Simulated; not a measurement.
**Deforming Th**

```xyz
1
Lattice="0.0000 2.5421 2.5421 2.5421 0.0000 2.5421 2.5421 2.5421 0.0000" Properties=species:S:1:pos:R:3 pbc="T T T"
Th    0.0000    0.0000    0.0000
```

The cell is COD entry 9008485, as deposited and not checked against the literature; nothing was relaxed.

No spin–orbit coupling, which matters for the heavy atoms here.

Theory: DFT, PBE, all-electron LAPW, scalar-relativistic.

The runs use a Γ-centred 14×14×14 k mesh, Fermi–Dirac smearing of 0.05 eV, basis error target 1 meV/atom, no spin polarisation.

The unchanged cell is at -1.28 GPa.

In a metal, stresses and small energies carry noise from the k mesh.

x, y and z are the Cartesian axes of the cell as listed; fractional coordinates follow a strain, and an engineering shear is twice the off-diagonal strain component.

Problem. With this change (z strained by -3 % at fixed volume), what becomes of the energy and stress?

Solution. Energy change +8 meV/atom; stress change (xx, yy, zz, yz, xz, xy) -0.68, -0.68, 1.72, 0.00, 0.00, 0.00 GPa, compression positive.

Problem. With this change (xy engineering shear strain of -3 %), what becomes of the energy and stress?

Solution. Energy change +6 meV/atom; stress change (xx, yy, zz, yz, xz, xy) 0.15, 0.15, 0.00, 0.00, 0.00, 1.80 GPa, compression positive.

Run times: 3 timed runs behind this took 11 to 24 s of wall time each, on one thread (processor not recorded). The program was a development build.
